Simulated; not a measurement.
Crystal: NaCoO2.

```
Co Na O
1.0
     1.44068    0.83178    5.14666
    -1.44068    0.83178    5.14666
     0.00000   -1.66356    5.14666
Co Na O
1 1 2
Direct
  0.50000 0.50000 0.50000
  0.00000 0.00000 0.00000
  0.76941 0.76941 0.76941
  0.23059 0.23059 0.23059
```

The cell is a database's computed one.

A run of the program on this cell left the log below. Logs are shortened: lines on timing, memory, paths and dates and some standing lists are left out, and cuts for length are marked.

```text
Warning: RAYON_NUM_THREADS=2 ignored (pool sized by the plan → 2); use --threads N
Engine: dft, x86_64-unknown-linux-gnu
Pseudopotentials: kind: paw
Pseudopotential: Co, paw, valence charge 17, recommended cutoff 420 eV (normal), Co.paw
Pseudopotential: Na, paw, valence charge 9, recommended cutoff 420 eV (normal), Na.paw
Pseudopotential: O, paw, valence charge 6, recommended cutoff 420 eV (normal), O.paw
Functional definition: SPW92
  exchange = slater_x
  correlation = pw_c
Crystal: 4 atoms, lattice volume = 37.004 Å³
Basis set: ecut = 420 eV, 701 PW (Γ)
Bands: 24, of which v1, the nominal top of the filled ones, is band 19 counted from 1 (18 counted from 0)
Symmetry: 12 space group operations
Space group: R-3m (ITA 166), of the structure as read, at distance tolerance 3.3e-5 Å
Magnetic group: BNS 166.97 (UNI 1327), of the structure as read, at distance tolerance 3.3e-5 Å
k-points: 65 of 512
Non-local potential: Co, projectors of the file, l = 0: 3, l = 1: 2, l = 2: 3, l = 3: 1
Non-local potential: Na, projectors of the file, l = 0: 3, l = 1: 2, l = 2: 1
Non-local potential: O, projectors of the file, l = 0: 2, l = 1: 2, l = 2: 1
PAW form: soft (Blöchl's): semilocal exchange-correlation on the pseudo side does not see the compensation charge
PAW frozen core: Co, regenerated for the run's functional, and the local potential with it (the file was generated under x = pbe(κ = 0.804, μ = 0.2195149727645171), c = pbe(β = 0.06672455060314922))
PAW frozen core: Na, regenerated for the run's functional, and the local potential with it (the file was generated under x = pbe(κ = 0.804, μ = 0.2195149727645171), c = pbe(β = 0.06672455060314922))
[... 401 lines left out ...]
  k-point 2 ↑: bands = ["-83.4374", "-47.1998", "-47.1755", "-47.0008", "-39.8796", "-12.4940", "-12.4319", "-12.3295", "-8.4242", "-7.0526", "4.5336", "4.8879", "5.5469", "5.9338", "7.4285", "8.3877", "10.0306", "10.4093", "10.8190", "11.9437", "12.6928", "16.4085", "20.0399"]
  k-point 64 ↓: bands = ["-83.4403", "-47.1679", "-47.1679", "-47.0058", "-39.9004", "-12.5531", "-12.2927", "-12.2927", "-8.8662", "-7.2656", "4.7042", "5.2341", "5.2341", "6.9402", "8.4798", "8.4798", "9.6828", "9.6828", "10.9030", "12.9675", "12.9675", "16.0043", "17.8589"]
--- Elastic constants: 3 strain directions × 2 members + reference (group order 12) ---
  dense FFT box of the reference and of every strained cell: 40×40×40
  strains applied: 11, 33, 23; error gains: componentwise 1.00 (the most a stress slope's error grows in a printed constant), spectral 1.41 (1 for all six strains in a standard setting)
  reference relaxed by the batch: 5 steps; max|allowed force component| 6.67e-1 eV/Å at the deck's positions, 6.58e-7 at the last accepted step, 6.87e-7 by the solve of record
  largest displacement 3.5e-2 Å; the constants are those of the deck's cell at these positions:
  atoms:
    - { symbol: Co, position: [0.5, 0.5, 0.49999999999999994] }
    - { symbol: Na, position: [-1.2595561198603763e-30, -1.2597154272103366e-30, 2.5193838100818734e-30] }
    - { symbol: O, position: [0.7716812914824859, 0.7716812914824859, 0.7716812914824859] }
    - { symbol: O, position: [0.2283187085175142, 0.2283187085175142, 0.22831870851751415] }
  C = ∂σ_k/∂η_j (tension-positive GPa; Voigt order 11 22 33 23 13 12):
       326.673     87.189     62.759     18.071      0.000      0.000
        87.189    326.673     62.759    -18.071      0.000      0.000
        61.375     61.375    211.987     -0.000      0.000      0.000
        18.123    -18.123     -0.000     67.266      0.000      0.000
        -0.000      0.000      0.000      0.000     67.266     18.123
        -0.000      0.000     -0.000     -0.000     18.071    119.742
  reference stress σ⁰ (GPa):      5.525      5.525      6.822     -0.000     -0.000     -0.000
  C* (energy form; C + prestress term) asymmetry max|C*_kj − C*_jk| = 8.669e-2 GPa — a small one proves nothing (zero by symmetry where the batch's group is 432, −43m or m−3m); a large one is finite-difference/SCF noise where every solve meets its electron count
  moduli (Voigt/Reuss/Hill, GPa): K = 143.11/135.74/139.42   G = 94.46/84.56/89.51   E = 221.19   ν = 0.236
  mechanically stable: yes (min eigenvalue of sym C = 61.63 GPa)
  strain η (Voigt 11):  stress-route row diagonal C_11 = 326.67 GPa, energy-path curvature d²(F+E_count+ΔE)/dδ²/Ω₀ = 329.35 GPa
         δ    σ_11 (GPa)             F (eV)   n_scf  n_hpsi   n_pw
    -2.000e-3       4.8685       -7640.5000566       2   28863    733   relax 3 steps, max|allowed force component| 2.09e-5 eV/Å
     2.000e-3       6.1752       -7640.4948729       2   28893    737   relax 3 steps, max|allowed force component| 3.38e-7 eV/Å
  strain η (Voigt 33):  stress-route row diagonal C_33 = 211.99 GPa, energy-path curvature d²(F+E_count+ΔE)/dδ²/Ω₀ = 211.93 GPa
         δ    σ_33 (GPa)             F (eV)   n_scf  n_hpsi   n_pw
    -2.000e-3       6.3954       -7640.5006793       2   12524    735   relax 3 steps, max|allowed force component| 1.60e-8 eV/Å
     2.000e-3       7.2433       -7640.4943486       2   12522    736   relax 3 steps, max|allowed force component| 2.48e-7 eV/Å
  strain η (Voigt 23):  stress-route row diagonal C_44 = 67.27 GPa, energy-path curvature d²(F+E_count+ΔE)/dδ²/Ω₀ = 63.91 GPa
         δ    σ_23 (GPa)             F (eV)   n_scf  n_hpsi   n_pw
    -2.000e-3      -0.1340       -7640.4975666       2   28832    735   relax 3 steps, max|allowed force component| 3.57e-6 eV/Å
     2.000e-3       0.1351       -7640.4975718       2   28866    735   relax 3 steps, max|allowed force component| 2.75e-7 eV/Å
```

Problem. Write the input and the command behind it.

Solution. Elastic constants with LDA, collinear spin, ferromagnetic start. The files as run (others can give the same):

input.yaml
```yaml
crystal:
  lattice:
    - [1.4406845822, 0.8317796313, 5.146655142]
    - [-1.4406845822, 0.8317796313, 5.146655142]
    - [0.0, -1.6635592627, 5.146655142]
  atoms:
    - { symbol: Co, position: [0.5, 0.5, 0.5], spin: 2.0 }
    - { symbol: Na, position: [0.0, 0.0, 0.0] }
    - { symbol: O, position: [0.76940706, 0.76940706, 0.76940706] }
    - { symbol: O, position: [0.23059294, 0.23059294, 0.23059294] }
hamiltonian:
  xc: lda
  pseudopotentials: { kind: paw }
magnetization:
  spin_polarized: true
kpoints:
  mp_grid: { grid: [8, 8, 8] }
scf:
  occupations: { method: gaussian, width: 0.01 }
output:
  forces: true
  stress: true
elastic:
  mode: relaxed_ion
  stencil: two_point
```

Potentials or basis: built-in PAW.
Command:
```console
$ dft run input.yaml --threads 2 --pin off --max-ram 5632MiB --backend cpu --events-out ev --progress --plain --runs-dir out
```

Caveat: the cell is more than 3 GPa from zero pressure, which shifts response properties; the starting moments collapsed, and a magnetic state may lie lower; the pressure holds a Pulay correction of +1.0 GPa for the finite cutoff; the PAW data sets come from PBE, with cores solved anew for the run's functional, which leaves a small shift of forces and pressure.

The LDA elastic-constant run behind this (4 atoms in its input) took 29 s on 2 threads of AMD EPYC 9R45 (Zen 5), with a peak memory of 0.6 GiB. The host was shared, and the program was a development build.
